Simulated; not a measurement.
Input and command of a calculation (plane waves; scalar-relativistic PAW potentials unless the input names others):

```yaml
crystal:
  lattice:
    - [2.1081636217, 2.1081636217, 0.0]
    - [-2.1081636217, 2.1081636217, 0.0]
    - [0.0, 0.0, 4.2163272433]
  atoms:
    - { symbol: Ni, position: [0.0, 0.0, 0.0], spin: 1.6 }
    - { symbol: Ni, position: [0.5, 0.5, 0.5], spin: 1.6 }
    - { symbol: O, position: [0.5, 0.5, 0.0], spin: 0.32 }
    - { symbol: O, position: [0.0, 0.0, 0.5], spin: 0.32 }
basis:
  ecutwfc: "40 Ry/bohr"
kpoints:
  mp_grid: { grid: [18, 18, 12] }
hamiltonian:
  xc: pbe
scf:
  occupations: { method: gaussian, width: 0.1 }
  max_iter: 80
output:
  forces: true
  eigenvalues: true
  stress: true
magnetization:
  spin_polarized: true
```

```bash
dft run input.yaml --threads 1 --pin off --max-ram 2560MiB --backend cpu --events-out ev --progress --plain --runs-dir out
```

Problem. Will this input run?

Solution. The program refuses it, because of a cutoff in the wrong unit (basis.ecutwfc: 420 → "40 Ry/bohr"). With the sound run's settings it is accepted.

Abridged log:
```
Error: YAML parse error: error: line 12 column 12: unknown unit factor `Ry/bohr`
  --> <input>:12:12
   |
10 |     - { symbol: O, position: [0.0, 0.0, 0.5], spin: 0.32 }
11 | basis:
12 |   ecutwfc: "40 Ry/bohr"
   |            ^ unknown unit factor `Ry/bohr`
13 | kpoints:
14 |   mp_grid: { grid: [18, 18, 12] }
   |
```